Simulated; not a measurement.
Trial structure of InGaAs2, not yet relaxed:

```cif
data_structure
_symmetry_space_group_name_H-M 'P4/mmm'
_symmetry_Int_Tables_number 123
_cell_length_a 4.3633
_cell_length_b 4.3633
_cell_length_c 4.9335
_cell_angle_alpha 90.000
_cell_angle_beta 90.000
_cell_angle_gamma 90.000
_cell_volume 93.93
loop_
_atom_site_label
_atom_site_type_symbol
_atom_site_symmetry_multiplicity
_atom_site_Wyckoff_symbol
_atom_site_fract_x
_atom_site_fract_y
_atom_site_fract_z
_atom_site_occupancy
In1 In 1 d 0.50000 0.50000 0.50000 1
Ga1 Ga 1 a 0.00000 0.00000 0.00000 1
As1 As 2 f 0.00000 0.50000 0.00000 1
```

Level of theory: DFT PBE, scalar-relativistic, plane waves, PAW. Settings: cutoff 420 eV, Γ-centred mesh 4×4×4 on the computed 4-atom cell, Gaussian smearing of 0.10 eV; no spin polarisation.

Formation energies are uncorrected and refer to the elements' standard structures at the same level.

**Question.** How far from equilibrium is it?

**Answer.** The pressure is 20.9 GPa (the mean over three directions, positive in compression), the largest force is 0.00 eV/Å (symmetry fixes the atoms), and the energy is +0.92 eV/atom against the elements. The shortest distance is 2.18 Å.

**Question.** Is it a good guess?

**Answer.** A rough one: relaxing gains about 0.79 eV/atom (the start's value is from the coarse mesh, so the gain is rough) in 24 ionic steps and ends at +0.13 eV/atom on the finer mesh. The symmetry stays P4/mmm (No. 123). The volume per atom shrinks by 7.8 %, from 23.5 to 21.7 Å³. The shortest distance goes from 2.18 Å (Ga–As) to 2.69 Å (Ga–As). The ratio c/a of the conventional cell changes by a factor of 0.49. Conventional cell: a = 5.382 Å, c = 2.990 Å. In has 2 In at 2.99 Å and 8 As at 3.08 Å; around Ga lie 4 As at 2.69 Å and 2 Ga at 2.99 Å; As has 2 Ga at 2.69 Å, 2 As at 2.99 Å and 4 In at 3.08 Å.

The last run used a 10×10×14 mesh (in the run's order of axes) for its 4-atom cell and Gaussian smearing of 0.10 eV. The reference form of As is held partly by dispersion forces, which this level lacks. The relaxation can't lower the symmetry of the start, and the grade says only how near the guess is to its own end. Symmetry constrained the relaxation, so the result can be a saddle point. Another cell of InGaAs2 relaxed alike, in P-4m2 (a Materials Project cell), lies 0.41 eV/atom lower, so this cell isn't the stable form at this level.

Wall times with 4 atoms in the input, where recorded: PBE single point, 4.5 s; PBE cell relaxation (4 runs), 28 s to 4.5 min each. They ran on one thread of Intel Xeon Platinum 8259CL (Skylake/Cascade Lake). Launch command: `dft run input.yaml --threads 1 --pin off --max-ram 2560MiB --backend cpu --events-out ev --progress --plain --runs-dir out`. This isn't a like-for-like benchmark. The hosts were shared, and the program was a development build.
